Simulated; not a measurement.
The system is BiTeBr.

```
Bi Te Br
1.0
     4.30963    0.00000    0.00000
    -2.15481    3.73224    0.00000
     0.00000    0.00000    6.80777
Bi Te Br
1 1 1
Direct
  0.00000 0.00000 0.00615
  0.33333 0.66667 0.26093
  0.66667 0.33333 0.73292
```

The cell is a database's computed one.

Base run:

* Program: an electronic-structure code
* Functional: PBE
* Potentials or basis: built-in PAW
* Cutoff: 420 eV (not typed: the program's choice for these potentials)
* k mesh: 7 × 7 × 4
* Occupations: fermi-dirac, width 0.05 eV
* Spin: no spin polarisation

Its results: band gap on the k mesh 1.29 eV, direct; pressure 0.9 GPa; largest force 0.111 eV/Å.

The run is repeated on the same cell with these changes: functional from PBE to PBEsol. What comes out?

Band gap on the k mesh 1.22 eV, direct; pressure -1.1 GPa; largest force 0.112 eV/Å.

PBEsol binds more tightly than PBE, so the same cell stands under less pressure.

Caveats: spin-orbit coupling is left out, which as a rule narrows the gap of such compounds by several tenths of an eV; this functional lacks dispersion, which binds the layers, so the pressure and a relaxed spacing across them are unreliable; the PAW data sets come from PBE, with cores solved anew for the run's functional, which leaves a small shift of forces and pressure (some runs).

A k mesh can miss the band edges.

Wall-clock times with 3 atoms in the input: PBEsol band structure, 15 s; PBE band structure, 16 s. They ran on 2 threads of Arm Neoverse V1. Launch command: `dft run input.yaml --threads 2 --pin off --max-ram 5632MiB --backend cpu --events-out ev --progress --plain --runs-dir out`. Each time covers all that its run computed. The hosts were shared with other jobs. The program was a development build.
